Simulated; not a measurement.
One structure, 5 elements: ZrPt3, Pt3Rh, AgPt3, InPt3, SnPt3

Plane-wave DFT with scalar-relativistic PAW potentials, cutoff 420 eV, Γ-centred meshes chosen by cell and gap, Gaussian smearing with energies taken to zero width. Every cell was relaxed (cell and atoms) in a run of its own, within the symmetry of its start. Functional: LDA.

All members share space group Pm-3m and the same sites; only the element on one set of sites changes (Zr, Rh, Ag, In, Sn). Members needn't be the stable form of their composition. Energies over the elements, where given, are against the elements' standard states in the same functional (H₂, N₂, O₂ and halogens uncorrected, Hg as a solid). The first member:

Space group Pm-3m (No. 221). a = 3.971 Å, b = 3.971 Å, c = 3.971 Å, α = 90.00°, β = 90.00°, γ = 90.00°
```
atom site symmetry x y z
  Zr    1a m-3m  0.0000  0.0000  0.0000
  Pt    3c    4/mm.m  0.0000  0.5000  0.5000
```

| compound | V (Å³/atom) | a (Å) | energy over elements (eV/atom) |
| --- | --- | --- | --- |
| ZrPt3 | 15.66 | 3.971 | -1.077 |
| Pt3Rh | 14.37 | 3.859 | -0.007 |
| AgPt3 | 14.95 | 3.911 | 0.023 |
| SnPt3 | 15.76 | 3.980 | -0.388 |

Predict the member with In.

V (Å³/atom) 15.58, a (Å) 3.964, energy over elements (eV/atom) -0.381. Interpolating linearly in position along the row between Ag and Sn would give 15.49 Å³/atom (0.6 % too small), with -0.251 eV/atom over the elements. Over the whole series the volume has no steady trend along the row (least for Rh); all are metallic on the mesh; binding against the elements is strongest for Zr. A least volume inside the transition series is what filling first bonding and then antibonding d states gives.

Spin-orbit coupling is left out, which matters for the bands of heavy elements.

Cost: 11 timed runs behind this needed 2.6 s to 1.7 min of wall time each (median 30 s), on 1 to 4 threads of various Arm Neoverse and Intel Xeon processors (where recorded). Launch command of the longest: `dft run input.yaml --threads 1 --pin off --max-ram 3072MiB --backend cpu --events-out ev --progress --plain --runs-dir out`. Some hosts were shared with other jobs. The program was a development build.
